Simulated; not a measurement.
A relaxation computed with an electronic-structure code, from input to last step.

```yaml
crystal:
  lattice:
    - [3.1253719759, 0.0, 0.0]
    - [0.0, 3.1253719759, 0.0]
    - [0.0, 0.0, 3.2274249384]
  atoms:
    - { symbol: In, position: [0.5, 0.5, 0.5] }
    - { symbol: Rh, position: [0.0, 0.0, 0.0] }
basis:
  ecutwfc: 420
kpoints:
  mp_grid: { grid: [16, 16, 16] }
hamiltonian:
  xc: pbesol
scf:
  occupations: { method: gaussian, width: 0.1 }
output:
  forces: true
  stress: true
  eigenvalues: true
relax:
  adjacent_minimum: "off"
  f_tol: 0.008
  max_steps: 40
  cell: { stress_tol: 0.015, fix: [a, b, gamma] }
```

```bash
dft run input.yaml --threads 1 --pin off --max-ram 2560MiB --backend cpu --events-out ev --progress --plain --runs-dir out
```

Theory: DFT PBEsol, scalar-relativistic, plane waves, PAW.

Of 5 frames 5 are shown, positions in Å and forces in eV/Å; the SCF threshold varies from step to step. Steps run on the plane waves of an earlier cell, with a Pulay correction in the pressure. The basis is chosen afresh for the last frame, the zero of the energies, and at times for earlier ones too; energy and pressure can step there, also at an unchanged geometry. Where two frames share a geometry here, they differ by under 2 meV/atom and 0.3 GPa.

```xyz
2
Lattice="3.1254 0.0000 0.0000 0.0000 3.1254 0.0000 0.0000 0.0000 3.2274" Properties=species:S:1:pos:R:3:forces:R:3 pbc="T T T" step=1 free_energy_over_end_meV_per_atom=8.97 pressure_GPa=5.30
In    1.5627    1.5627    1.6137    0.0000    0.0000    0.0000
Rh    0.0000    0.0000    0.0000    0.0000    0.0000    0.0000
2
Lattice="3.1254 0.0000 0.0000 0.0000 3.1254 0.0000 0.0000 0.0000 3.3741" Properties=species:S:1:pos:R:3:forces:R:3 pbc="T T T" step=2 free_energy_over_end_meV_per_atom=2.80 pressure_GPa=-2.70
In    1.5627    1.5627    1.6870    0.0000    0.0000    0.0000
Rh    0.0000    0.0000    0.0000    0.0000    0.0000    0.0000
2
Lattice="3.1254 0.0000 0.0000 0.0000 3.1254 0.0000 0.0000 0.0000 3.3259" Properties=species:S:1:pos:R:3:forces:R:3 pbc="T T T" step=3 free_energy_over_end_meV_per_atom=0.28 pressure_GPa=-0.31
In    1.5627    1.5627    1.6629    0.0000    0.0000    0.0000
Rh    0.0000    0.0000    0.0000    0.0000    0.0000    0.0000
2
Lattice="3.1254 0.0000 0.0000 0.0000 3.1254 0.0000 0.0000 0.0000 3.3232" Properties=species:S:1:pos:R:3:forces:R:3 pbc="T T T" step=4 free_energy_over_end_meV_per_atom=0.27 pressure_GPa=-0.17
In    1.5627    1.5627    1.6616    0.0000    0.0000    0.0000
Rh    0.0000    0.0000    0.0000    0.0000    0.0000    0.0000
2
Lattice="3.1254 0.0000 0.0000 0.0000 3.1254 0.0000 0.0000 0.0000 3.3232" Properties=species:S:1:pos:R:3:forces:R:3 pbc="T T T" step=5 free_energy_over_end_meV_per_atom=0.00 pressure_GPa=-0.18
In    1.5627    1.5627    1.6616    0.0000    0.0000    0.0000
Rh    0.0000    0.0000    0.0000    0.0000    0.0000    0.0000
```

The run took 74 s on 1 thread of Arm Neoverse V1, on a shared host, peak memory 0.5 GiB.